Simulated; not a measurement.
The system is InRh.

```
In Rh
1.0
     3.19600    0.00000    0.00000
     0.00000    3.19600    0.00000
     0.00000    0.00000    3.19600
In Rh
1 1
Direct
  0.50000 0.50000 0.50000
  0.00000 0.00000 0.00000
```

A run of the program on this cell left the log below. Logs are shortened: lines on timing, memory, paths and dates and some standing lists are left out, and cuts for length are marked.

```text
Warning: RAYON_NUM_THREADS=2 ignored (pool sized by the plan → 2); use --threads N
Engine: dft, x86_64-unknown-linux-gnu
Pseudopotentials: kind: paw
Pseudopotential: In, paw, valence charge 13, recommended cutoff 420 eV (normal), In.paw
Pseudopotential: Rh, paw, valence charge 17, recommended cutoff 420 eV (normal), Rh.paw
Functional definition: PBE
  parameter kappa = 0.804
  parameter beta = 0.06672455060314922
  exchange = pbe_x(kappa = kappa, mu = beta*pi^2/3)
  correlation = pbe_c(beta = beta)
Crystal: 2 atoms, lattice volume = 32.645 Å³
Basis set: ecut = 420 eV, 619 PW (Γ), exchange–correlation on 48×48×48 points (8 copies of the dense FFT grid, shifted against one another)
Bands: 19, of which v1, the nominal top of the filled ones, is band 15 counted from 1 (14 counted from 0)
Symmetry: 48 space group operations
Space group: Pm-3m (ITA 221), of the structure as read, at distance tolerance 3.2e-5 Å
k-points: 35 of 512
Non-local potential: In, projectors of the file, l = 0: 2, l = 1: 2, l = 2: 2, l = 3: 2
Non-local potential: Rh, projectors of the file, l = 0: 3, l = 1: 2, l = 2: 2, l = 3: 1
PAW form: soft (Blöchl's): semilocal exchange-correlation on the pseudo side does not see the compensation charge
PAW one-centre angular grid: In, 590 points (default); XC on 64 Gauss nodes
PAW one-centre angular grid: Rh, 590 points (default); XC on 64 Gauss nodes
Initial density: superposition of atomic densities (neutral atoms: chi_scale 0, normalization atom), corrected by the library's trained network
Initial wavefunctions: pseudopotential atomic-orbital guess
Functional: x = pbe(κ = 0.804, μ = 0.2195149727645171), c = pbe(β = 0.06672455060314922)
SCF iter   1: F=—  HF=-12001.512431 eV  |F-HF|=—  |Δ(HF+E_count)|=         —  Δρ=1.44e-3  dr2=4.24e-4  ethr=1.77e-3  ⟨swp⟩=5.8  Hψ=2924  notcnv=0
[... 53 lines left out ...]
basis re-selected at this cell: Δ(F+E_penalty+E_count) = -1.728e-4 eV, ΔP = -0.004 GPa vs the last step (what re-selecting the basis moved, of the pressure what is left beyond the Pulay correction that the steps carried, after the strain that the cell walked since its last selection, with what the two solves' SCF thresholds leave and, on support functions, any second-order correction that the steps lacked; it is no measure of the basis error at this ecutwfc). This SCF's stress stands 3.30e-2 GPa from its target on what of the cell is left free (relax.cell.stress_tol is 5.00e-2 GPa) and its largest allowed force component is 1.19e-29 eV/Å (relax.f_tol is 1.00e-2 eV/Å): within both
SCF converged after 8 iterations
Free energy (F): -12001.522003 eV
Harris-Foulkes:  -12001.522003 eV  (|F-HF|=3.64e-12)
Internal energy: -12001.511403 eV  (E = F + TS)
E sigma→0 (E₀):  -12001.516703 eV
Entropy (-TS):   -0.010599 eV (-5.300 meV/atom)
Fermi energy:    18.067808 eV
--- Per-component energies (eV) ---
  E_band       = -77.603629
  E_kinetic    = 822.973273
  E_local      = -2633.014651  (includes V_loc(G=0)·N_el)
  E_nonlocal   = 725.330623
  E_hartree    = 983.404355
  E_xc         = -438.419577
  E_vxc        = -379.697471  (∫ρ·V_xc dr)
  E_paw        = -7745.355115  (= ΣΔE_a)
  E_vpaw       = -580.005023  (= ΣTr[D̂ρ^β])
  E_aug_tail   = 0.000910  (compensation charges beyond the density's cutoff)
  E_ewald      = -3716.431222
  E_smearing   = -0.010599  (= −TS)
  E_closure    = 0.000000  (closes the sum)
  Σ components = -12001.522003   (vs F -12001.522003, Δ=0.00e0)
--- Forces (eV/Å), atoms counted from 1 ---
  atom   1  In    -0.00000000     0.00000000    -0.00000000
  atom   2  Rh     0.00000000    -0.00000000     0.00000000
  max |Σ_I F_I| component: 2.25e-29 eV/Å
--- Stress (GPa, compression-positive) ---
        4.966952       0.000000       0.000000
        0.000000       4.966952       0.000000
        0.000000       0.000000       4.966952
  P = ⅓ Tr σ = 4.9670 GPa (49.670 kbar)
--- Band table (eV; the first three rows and the last of 35) ---
  k-point 0: bands = ["-60.1038", "-28.0255", "-28.0255", "-28.0255", "3.0463", "3.0463", "3.5385", "3.5385", "3.5385", "7.6608", "14.6955", "14.6955", "16.8297", "16.8297", "16.8297", "22.6368", "22.6368", "22.6368", "28.9496"]
  k-point 1: bands = ["-60.1033", "-28.0352", "-28.0249", "-28.0249", "3.0576", "3.1083", "3.5209", "3.5209", "3.5445", "7.9266", "14.6953", "14.7217", "16.5639", "16.5639", "16.8135", "21.2613", "23.2280", "23.2280", "29.2325"]
  k-point 2: bands = ["-60.1020", "-28.0585", "-28.0233", "-28.0233", "3.0850", "3.2576", "3.4789", "3.4789", "3.5592", "8.7160", "14.5315", "14.6946", "16.0370", "16.0370", "16.7745", "19.2199", "24.7308", "24.7308", "28.8770"]
  k-point 34: bands = ["-60.0932", "-28.0783", "-28.0783", "-28.0783", "3.2273", "3.2273", "3.2273", "3.7982", "3.7982", "13.3139", "13.3139", "13.3139", "17.5924", "17.5924", "18.3284", "22.3272", "22.3272", "22.3272", "23.6902"]
--- Relaxed structure (3 steps of the walk, 2 accepted, 1 SCFs on fresh bases) ---
  F+E_penalty+E_count = -12001.52200272 eV   max|allowed force component| = 1.190e-29 eV/Å   (the final SCF, on the basis selected at the relaxed cell)
  cell:  # Å, volume = 32.8961 Å³
    - [3.2041653159336585, 1.564818079814629e-34, -3.209883240645393e-35]
    - [2.8086478355647186e-35, 3.2041653159336585, -4.81482486096809e-35]
    - [-6.419766481290786e-35, 0.0, 3.2041653159336585]
  atoms:
    - { symbol: In, position: [0.5, 0.5, 0.5] }
    - { symbol: Rh, position: [-1.7698006457481572e-47, -9.63399545064521e-49, -1.1418068682246174e-48] }
```

Question: What input gives this log?

Answer: Relaxation of cell and atoms with PBE, no spin polarisation. The files as run (others can give the same):

input.yaml
```yaml
crystal:
  lattice:
    - [3.196, 0.0, 0.0]
    - [0.0, 3.196, 0.0]
    - [0.0, 0.0, 3.196]
  atoms:
    - { symbol: In, position: [0.5, 0.5, 0.5] }
    - { symbol: Rh, position: [0.0, 0.0, 0.0] }
hamiltonian:
  xc: pbe
  pseudopotentials: { kind: paw }
kpoints:
  mp_grid: { grid: [8, 8, 8] }
scf:
  occupations: { method: fermi_dirac, width: 0.05 }
output:
  forces: true
  stress: true
  eigenvalues: true
relax:
  f_tol: 0.01
  max_steps: 40
  cell: { stress_tol: 0.05, p_target: 5.0 }
```

Potentials or basis: built-in PAW.
Command:
```console
$ dft run input.yaml --threads 2 --pin off --max-ram 5632MiB --backend cpu --events-out ev --progress --plain --runs-dir out
```

Caveat: the plane-wave basis is chosen anew once the cell has moved, so the energies of steps on either side of that aren't comparable.

A run of the PBE cell relaxation behind this (2 atoms in its input) took 3 s of wall time on 2 threads of Arm Neoverse V2, with a peak memory of 0.31 GiB. The host was shared, and the program was a development build.
